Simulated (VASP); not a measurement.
# EuNbO3 (Pm-3m) in VASP: a series of runs

One crystal, EuNbO3, is run at these levels: PBEsol+U; tasks: single point.

All numbers are computed with VASP 6.6.1; they aren't measurements. Logs are shortened: lines on timing, memory, paths and dates and some standing lists are left out, and cuts for length are marked.

### Step 1. Starting point

It takes space group Pm-3m (No. 221, cubic). Conventional cell: a = 4.028 Å, b = 4.028 Å, c = 4.028 Å, α = 90.00°, β = 90.00°, γ = 90.00°. Eu (site symmetry m-3m) has 12 O at 2.85 Å as nearest neighbours. Nb (site symmetry m-3m) has 6 O at 2.01 Å as nearest neighbours. O (site symmetry 4/mmm) is surrounded by 2 Nb at 2.01 Å.

### Step 2. Single point, PBEsol+U, collinear spin, typed start

Contents of INCAR:

```
SYSTEM = EuNbO3
PREC = Accurate ; ENCUT = 520
EDIFF = 1E-6 ; ISMEAR = 0
SIGMA = 0.05 ; LREAL = .FALSE.
LASPH = .TRUE. ; NELM = 150
ALGO = Normal ; ISIF = 2
LWAVE = .FALSE. ; LCHARG = .FALSE.
ISPIN = 2 ; MAGMOM = 7 1 0 0 0
LORBIT = 11 ; LMAXMIX = 6
LDAU = .TRUE. ; LDAUTYPE = 2
LDAUL = 3 2 -1 ; LDAUU = 6 6 0
LDAUJ = 0 0 0 ; LDAUPRINT = 1
GGA = PS ; NBANDS = 36
```

Contents of KPOINTS:

```
regular mesh
0
G
  5 5 5
  0 0 0
```

Contents of POSCAR:

```
EuNbO3
1.0
    4.0275309100      0.0000000000      0.0000000000
    0.0000000000      4.0275309100      0.0000000000
    0.0000000000      0.0000000000      4.0275309100
Eu Nb O
1 1 3
Direct
    0.5000000000      0.5000000000      0.5000000000
    0.0000000000      0.0000000000      0.0000000000
    0.5000000000      0.0000000000      0.0000000000
    0.0000000000      0.5000000000      0.0000000000
    0.0000000000      0.0000000000      0.5000000000
```

Potentials or basis: VASP PAW PBE potentials, release 64 (Eu, Nb_sv, O).

The run is started by

```bash
$ cat potpaw_PBE.64/Eu/POTCAR potpaw_PBE.64/Nb_sv/POTCAR potpaw_PBE.64/O/POTCAR > POTCAR
$ mpirun -np 1 vasp_std > vasp.out
```

OUTCAR:

```text
SYSTEM = EuNbO3
   PREC = Accurate
   ENCUT = 520
   EDIFF = 1E-6
   ISMEAR = 0
   LREAL = .FALSE.
   LASPH = .TRUE.
   NELM = 150
   ISIF = 2
   ISPIN = 2
   LORBIT = 11
   GGA = PS

 ion  position               nearest neighbor table
   1  0.500  0.500  0.500-
   2  0.000  0.000  0.000-   3 2.01   4 2.01   5 2.01   5 2.01   4 2.01   3 2.01
   3  0.500  0.000  0.000-   2 2.01   2 2.01
   4  0.000  0.500  0.000-   2 2.01   2 2.01
   5  0.000  0.000  0.500-   2 2.01   2 2.01

  LATTYP: Found a simple cubic cell.
 ALAT       =     4.0275309100

  Lattice vectors:

 A1 = (   4.0275309100,   0.0000000000,   0.0000000000)
 A2 = (   0.0000000000,   4.0275309100,   0.0000000000)
 A3 = (   0.0000000000,   0.0000000000,   4.0275309100)

Analysis of symmetry for initial positions (statically):
=====================================================================
 Subroutine PRICEL returns:
 Original cell was already a primitive cell.

 Routine SETGRP: Setting up the symmetry group for a
 simple cubic supercell.

 Subroutine GETGRP returns: Found 48 space group operations
 (whereof 48 operations were pure point group operations)
 out of a pool of 48 trial point group operations.

The static configuration has the point symmetry O_h .

Analysis of symmetry for dynamics (positions and initial velocities):
=====================================================================
 Subroutine PRICEL returns:
 Original cell was already a primitive cell.

 Routine SETGRP: Setting up the symmetry group for a
 simple cubic supercell.

 Subroutine GETGRP returns: Found 48 space group operations
 (whereof 48 operations were pure point group operations)
 out of a pool of 48 trial point group operations.

The dynamic configuration has the point symmetry O_h .

Analysis of structural, dynamic, and magnetic symmetry:
=====================================================================
 Subroutine PRICEL returns:
 Original cell was already a primitive cell.

 Routine SETGRP: Setting up the symmetry group for a
 simple cubic supercell.

 Subroutine GETGRP returns: Found 48 space group operations
 (whereof 48 operations were pure point group operations)
 out of a pool of 48 trial point group operations.

The overall configuration has the point symmetry O_h .

 Subroutine INISYM returns: Found 48 space group operations
 (whereof 48 operations are pure point group operations),
 and found     1 'primitive' translations

----------------------------------------------------------------------------------------

                                     Primitive cell

  volume of cell :      65.3306

  direct lattice vectors                    reciprocal lattice vectors
     4.027530910  0.000000000  0.000000000     0.248291080  0.000000000  0.000000000
     0.000000000  4.027530910  0.000000000     0.000000000  0.248291080  0.000000000
     0.000000000  0.000000000  4.027530910     0.000000000  0.000000000  0.248291080
[... 152 lines left out ...]
  o =  0.9780  v = -0.7906  0.0000 -0.6124 -0.0061  0.0001  0.0000 -0.0001  0.0000  0.0000  0.0000  0.0000  0.0000  0.0000  0.0000      0.0000  0.0000  0.0000  0.0000  0.0000  0.0000  0.0000  0.0000  0.0000  0.0000  0.0000  0.0000  0.0000  0.0000
  o =  0.9780  v =  0.0048  0.0000  0.0037 -1.0000  0.0014  0.0000 -0.0018  0.0000  0.0000  0.0000  0.0000  0.0000  0.0000  0.0000      0.0000  0.0000  0.0000  0.0000  0.0000  0.0000  0.0000  0.0000  0.0000  0.0000  0.0000  0.0000  0.0000  0.0000
  o =  0.9780  v = -0.0001 -0.0000 -0.0001 -0.0022 -0.6124 -0.0000  0.7906  0.0000  0.0000  0.0000  0.0000  0.0000  0.0000  0.0000      0.0000  0.0000  0.0000  0.0000  0.0000  0.0000  0.0000  0.0000  0.0000  0.0000  0.0000  0.0000  0.0000  0.0000
  o =  0.9844  v = -0.0000  0.0000  0.0000  0.0000  0.0655  0.9966  0.0507  0.0000  0.0000  0.0000  0.0000  0.0000  0.0000  0.0000      0.0000  0.0000  0.0000  0.0000  0.0000  0.0000  0.0000  0.0000  0.0000  0.0000  0.0000  0.0000  0.0000  0.0000
  o =  0.9844  v =  0.6124  0.0000 -0.7906 -0.0000 -0.0000  0.0000 -0.0000  0.0000  0.0000  0.0000  0.0000  0.0000  0.0000  0.0000      0.0000  0.0000  0.0000  0.0000  0.0000  0.0000  0.0000  0.0000  0.0000  0.0000  0.0000  0.0000  0.0000  0.0000
  o =  0.9844  v = -0.0000 -0.0000  0.0000  0.0000 -0.7879  0.0828 -0.6103  0.0000  0.0000  0.0000  0.0000  0.0000  0.0000  0.0000      0.0000  0.0000  0.0000  0.0000  0.0000  0.0000  0.0000  0.0000  0.0000  0.0000  0.0000  0.0000  0.0000  0.0000

atom =   2  type =  2  l = 2

 onsite density matrix

spin component  1

  0.2775 -0.0000 -0.0000 -0.0000  0.0000
 -0.0000  0.2775  0.0000  0.0000  0.0000
 -0.0000  0.0000  0.1877  0.0000  0.0000
 -0.0000  0.0000  0.0000  0.2775 -0.0000
  0.0000  0.0000  0.0000 -0.0000  0.1877

spin component  2

  0.0949 -0.0000 -0.0000 -0.0000  0.0000
 -0.0000  0.0949 -0.0000  0.0000  0.0000
 -0.0000 -0.0000  0.1794  0.0000  0.0000
 -0.0000  0.0000  0.0000  0.0949  0.0000
  0.0000  0.0000  0.0000  0.0000  0.1794

 occupancies and eigenvectors

  o =  0.0949  v =  0.0000  0.0000  0.0000  0.0000  0.0000  1.0000  0.0000  0.0000  0.0000  0.0000      0.0000  0.0000  0.0000  0.0000  0.0000  0.0000  0.0000  0.0000  0.0000  0.0000
  o =  0.0949  v =  0.0000  0.0000  0.0000  0.0000  0.0000  0.0000  0.1777  0.0000 -0.9841  0.0000      0.0000  0.0000  0.0000  0.0000  0.0000  0.0000  0.0000  0.0000  0.0000  0.0000
  o =  0.0949  v =  0.0000  0.0000  0.0000  0.0000  0.0000  0.0000  0.9841 -0.0000  0.1777  0.0000      0.0000  0.0000  0.0000  0.0000  0.0000  0.0000  0.0000  0.0000  0.0000  0.0000
  o =  0.1794  v =  0.0000  0.0000  0.0000  0.0000  0.0000  0.0000  0.0000  0.0147 -0.0000 -0.9999      0.0000  0.0000  0.0000  0.0000  0.0000  0.0000  0.0000  0.0000  0.0000  0.0000
  o =  0.1794  v =  0.0000  0.0000  0.0000  0.0000  0.0000  0.0000 -0.0000 -0.9999  0.0000 -0.0147      0.0000  0.0000  0.0000  0.0000  0.0000  0.0000  0.0000  0.0000  0.0000  0.0000
  o =  0.1877  v =  0.0000 -0.0000 -0.0085  0.0000 -1.0000  0.0000  0.0000  0.0000  0.0000  0.0000      0.0000  0.0000  0.0000  0.0000  0.0000  0.0000  0.0000  0.0000  0.0000  0.0000
  o =  0.1877  v =  0.0000 -0.0000  1.0000 -0.0000 -0.0085  0.0000  0.0000  0.0000  0.0000  0.0000      0.0000  0.0000  0.0000  0.0000  0.0000  0.0000  0.0000  0.0000  0.0000  0.0000
  o =  0.2775  v =  0.0000 -0.8020 -0.0000  0.5973  0.0000  0.0000  0.0000  0.0000  0.0000  0.0000      0.0000  0.0000  0.0000  0.0000  0.0000  0.0000  0.0000  0.0000  0.0000  0.0000
  o =  0.2775  v =  0.0000  0.5973  0.0000  0.8020  0.0000  0.0000  0.0000  0.0000  0.0000  0.0000      0.0000  0.0000  0.0000  0.0000  0.0000  0.0000  0.0000  0.0000  0.0000  0.0000
  o =  0.2775  v =  1.0000  0.0000  0.0000  0.0000  0.0000  0.0000  0.0000  0.0000  0.0000  0.0000      0.0000  0.0000  0.0000  0.0000  0.0000  0.0000  0.0000  0.0000  0.0000  0.0000

 number of electron      47.9999974 magnetization       7.7638122

 Free energy of the ion-electron system (eV)
  ---------------------------------------------------
  ext. energy  EPLUGINS =         0.00000000
  ---------------------------------------------------
  free energy    TOTEN  =       -47.16613271 eV

  energy without entropy =      -47.16560261  energy(sigma->0) =      -47.16586766

 E-fermi :   7.9373     XC(G=0): -11.7372

 val. band max:        7.8910754372   @ k =   0.2000   0.2000   0.2000
 cond. band min:       8.0892298148   @ k =   0.4000   0.2000   0.2000
 fundamental gap:      0.1981543776
 Fermi energy:         7.9373357496

 spin component 1

 k-point     1 :       0.0000    0.0000    0.0000
  band No.  band energies     occupation
      1     -50.2267      1.00000
      2     -33.3774      1.00000
      3     -26.4051      1.00000
      4     -26.4051      1.00000
      5     -26.4051      1.00000
      6     -13.0402      1.00000
[... 379 lines left out ...]
     35      12.4763      0.00000
     36      12.9900      0.00000
 Fermi energy:         7.9373357496

 spin component 2

 k-point     1 :       0.0000    0.0000    0.0000
  band No.  band energies     occupation
      1     -49.8081      1.00000
      2     -30.2418      1.00000
      3     -25.9366      1.00000
      4     -25.9366      1.00000
      5     -25.9366      1.00000
      6     -13.0235      1.00000
[... 379 lines left out ...]
     35      16.2924      0.00000
     36      16.3202      0.00000

------------------------ aborting loop because EDIFF is reached ----------------------------------------

  FORCE on cell =-STRESS in cart. coord.  units (eV):
  Direction    XX          YY          ZZ          XY          YZ          ZX
  --------------------------------------------------------------------------------------
  -------------------------------------------------------------------------------------
  Total        1.5917103      1.5917103      1.5917103      0.0000000      0.0000000      0.0000000
  in kB       39.0353391     39.0353391     39.0353391      0.0000000      0.0000000      0.0000000
  external PRESSURE =      39.0353391 kB  Pullay stress =       0.0000000 kB

 VOLUME and BASIS-vectors are now :
 -----------------------------------------------------------------------------
  energy-cutoff  :      520.00
  volume of cell :       65.33
      direct lattice vectors                 reciprocal lattice vectors
     4.027530910  0.000000000  0.000000000     0.248291080  0.000000000  0.000000000
     0.000000000  4.027530910  0.000000000     0.000000000  0.248291080  0.000000000
     0.000000000  0.000000000  4.027530910     0.000000000  0.000000000  0.248291080

 POSITION                                       TOTAL-FORCE (eV/Angst)
 -----------------------------------------------------------------------------------
      2.01377      2.01377      2.01377         0.000000      0.000000      0.000000
      0.00000      0.00000      0.00000         0.000000      0.000000      0.000000
      2.01377      0.00000      0.00000         0.000000      0.000000      0.000000
      0.00000      2.01377      0.00000         0.000000      0.000000      0.000000
      0.00000      0.00000      2.01377         0.000000      0.000000      0.000000
 -----------------------------------------------------------------------------------
    total drift:                                0.000000     -0.000000      0.000000

  FREE ENERGIE OF THE ION-ELECTRON SYSTEM (eV)
  ---------------------------------------------------
  free  energy   TOTEN  =       -47.1661327082 eV

  energy  without entropy=      -47.1656026126  energy(sigma->0) =      -47.16586766

 total charge

# of ion       s       p       d       f       tot
--------------------------------------------------
    1        2.011   5.751   0.222   6.866  14.849
    2        2.203   6.136   1.830   0.000  10.169
    3        1.557   3.497   0.000   0.000   5.054
    4        1.557   3.497   0.000   0.000   5.054
    5        1.557   3.497   0.000   0.000   5.054
--------------------------------------------------
tot          8.884  22.378   2.052   6.866  40.179

 magnetization (x)

# of ion       s       p       d       f       tot
--------------------------------------------------
    1       -0.016  -0.109   0.054   6.842   6.771
    2        0.005   0.006   0.560   0.000   0.570
    3       -0.001  -0.031   0.000   0.000  -0.032
    4       -0.001  -0.031   0.000   0.000  -0.032
    5       -0.001  -0.031   0.000   0.000  -0.032
--------------------------------------------------
tot         -0.015  -0.195   0.614   6.842   7.246
```

It took 32 s on 1 thread of Intel Xeon 6975P-C (Granite Rapids), shared host; peak memory 0.22 GiB.

What came out:

```yaml
Free_energy: -47.1661 eV
Pressure: 3.9 GPa
Band_gap_on_the_k_mesh: none (metal or under the smearing width)
Net_moment: 7.76 μB per cell
Site_moments: Eu +6.77; Nb +0.57; O -0.03 μB
Valence_electrons_inside_the_program's_atomic_spheres: Eu 14.85; Nb 10.17; O 5.05
```

Levels at points of the mesh, in eV from the Fermi level:
Spin up:
| k point | band 26 | band 27 | band 28 | band 29 | band 30 | band 31 |
| --- | --- | --- | --- | --- | --- | --- |
| (0.00, 0.00, 0.00) | -2.00 | -2.00 | -1.73 | -1.73 | -1.73 | 0.68 |
Spin down:
```
           k point  band 16  band 17  band 18  band 19  band 20  band 21  band 22  band 23  band 24  band 25
(0.00, 0.00, 0.00)    -5.11    -5.11    -4.44    -4.44    -4.44    -0.44    -0.44    -0.44     1.41     1.41
```

Eigenvalues of the final occupation matrices:
```
    site  spin  trace                         eigenvalues
site 1 f     1   6.86  0.97 0.98 0.98 0.98 0.98 0.98 0.98
site 1 f     2   0.01  0.00 0.00 0.00 0.00 0.00 0.00 0.00
site 2 d     1   1.21            0.19 0.19 0.28 0.28 0.28
site 2 d     2   0.64            0.09 0.09 0.09 0.18 0.18
```

Caveat: the PAW data sets were made with another functional, which shifts forces and pressure a little; spin-orbit coupling is left out, which moves the levels of the heavy elements; the cell was measured hot, at 500 K; a cell with one magnetic atom can't hold antiferromagnetic order, which such compounds often take.

### Step 3. Single point, PBEsol+U, collinear spin, typed start

Contents of INCAR:

```
PREC = Accurate ; ENCUT = 520
EDIFF = 1E-7 ; ISMEAR = 0
SIGMA = 0.05 ; LREAL = False
LASPH = True ; NELM = 150
ALGO = Normal ; ISIF = 2
LWAVE = False ; LCHARG = True
ISPIN = 2 ; MAGMOM = 7 1 0 0 0
LORBIT = 11 ; LMAXMIX = 6
LDAU = True ; LDAUTYPE = 2
LDAUL = 3 2 -1 ; LDAUU = 6 6 0
LDAUJ = 0 0 0 ; LDAUPRINT = 1
GGA = PS ; LELF = True
LVHAR = True ; NBANDS = 36
```

Contents of KPOINTS:

```
regular mesh
0
Gamma
  5 5 5
```

POSCAR is that of step 2.

Potentials or basis: VASP PAW PBE potentials, release 64 (Eu, Nb_sv, O).

The run is started by

```bash
$ cat potpaw_PBE.64/Eu/POTCAR potpaw_PBE.64/Nb_sv/POTCAR potpaw_PBE.64/O/POTCAR > POTCAR
$ mpirun -np 1 vasp_std > vasp.out
```

Run time: 37 s. Hardware: 1 thread of Intel Xeon 6975P-C (Granite Rapids), shared host; peak memory 0.22 GiB.

Results (log left out):

- Free energy: -47.1661 eV
- Pressure: 3.9 GPa
- Band gap on the k mesh: none (metal or under the smearing width)
- Net moment: 7.76 μB per cell
- Site moments: Eu +6.77; Nb +0.57; O -0.03 μB
- Valence electrons inside the program's atomic spheres: Eu 14.85; Nb 10.17; O 5.05

Levels at points of the mesh, in eV from the Fermi level:
Spin up:
```csv
k point,band 24,band 25,band 26,band 27,band 28,band 29,band 30,band 31,band 32,band 33
"(0.00, 0.00, 0.00)",-2.09,-2.01,-2.01,-2.01,-1.73,-1.73,-1.73,0.68,0.68,0.85
```
Spin down:
```csv
k point,band 18,band 19,band 20,band 21,band 22,band 23
"(0.00, 0.00, 0.00)",-4.44,-4.44,-4.44,-0.44,-0.44,-0.44
```

Eigenvalues of the final occupation matrices:
| site | spin | trace | eigenvalues |
| --- | --- | --- | --- |
| site 1 f | 1 | 6.86 | 0.97 0.98 0.98 0.98 0.98 0.98 0.98 |
| site 1 f | 2 | 0.01 | 0.00 0.00 0.00 0.00 0.00 0.00 0.00 |
| site 2 d | 1 | 1.21 | 0.19 0.19 0.28 0.28 0.28 |
| site 2 d | 2 | 0.64 | 0.09 0.09 0.09 0.18 0.18 |

Caveat: the PAW data sets were made with another functional, which shifts forces and pressure a little; spin-orbit coupling is left out, which moves the levels of the heavy elements; the cell was measured hot, at 500 K; a cell with one magnetic atom can't hold antiferromagnetic order, which such compounds often take. The state reached can hang on the start; a lower one may exist.
